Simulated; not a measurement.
## Structure relaxation of Na3InF6

Computed with an electronic-structure code, DFT PBEsol, scalar-relativistic, plane waves, PAW. Cutoff 420 eV, Γ-centred k mesh, Gaussian smearing, no spin polarisation in the final step.

The start is a database structure of Na3InF6, space group Fm-3m (No. 225).

```
Na In F
1.0
     0.00000    4.28476    4.28476
     4.28476    0.00000    4.28476
     4.28476    4.28476    0.00000
Na In F
3 1 6
Direct
  0.25000 0.25000 0.25000
  0.75000 0.75000 0.75000
  0.50000 0.50000 0.50000
  0.00000 0.00000 0.00000
  0.24331 0.24331 0.75669
  0.24331 0.75669 0.75669
  0.75669 0.75669 0.24331
  0.24331 0.75669 0.24331
  0.75669 0.24331 0.75669
  0.75669 0.24331 0.24331
```

Steps on the 6×6×6 mesh (10 atoms). 6 of 7 steps are shown, and the free energy counts from the last. Trial steps that were taken back and renewals of the plane-wave basis can be among the rows.

| step | ΔF (meV/atom) | V (Å³/atom) | P (GPa) | largest force component (eV/Å) |
| --- | --- | --- | --- | --- |
| 1 | 4.3 | 15.73 | -2.22 | 0.260 |
| 2 | -0.4 | 15.37 | -0.44 | 0.055 |
| 3 | -1.4 | 15.20 | -0.02 | 0.017 |
| 5 | 0.1 | 15.18 | -0.21 | 0.002 |
| 6 | -0.2 | 15.11 | 0.00 | 0.001 |
| 7 | 0.0 | 15.11 | -0.01 | 0.001 |

A final relaxation ran on a 6×6×6 mesh. The relaxed crystal, Fm-3m (No. 225):

```
Na In F
1.0
     0.00000    4.22791    4.22791
     4.22791    0.00000    4.22791
     4.22791    4.22791    0.00000
Na In F
3 1 6
Direct
  0.25000 0.25000 0.25000
  0.75000 0.75000 0.75000
  0.50000 0.50000 0.50000
  0.00000 0.00000 0.00000
  0.24354 0.24354 0.75646
  0.24354 0.75646 0.75646
  0.75646 0.75646 0.24354
  0.24354 0.75646 0.24354
  0.75646 0.24354 0.75646
  0.75646 0.24354 0.24354
```

- Volume per atom: 15.11 Å³
- Density: 3.27 g/cm³
- Energy over the elements: -2.563 eV/atom
- Gap on the 6×6×6 mesh: 4.84 eV

The zero of energy is the elements' standard structures at the same level (F₂ as a molecule); no fitted shifts are applied.

The final run used a 6×6×6 mesh on its 10-atom cell and 0.02 eV smearing.

A structure relaxed within its symmetry needn't be a true minimum.

Cost: 2 runs of about 0.94 core-minutes in all, on Arm Neoverse V2 (shared hosts).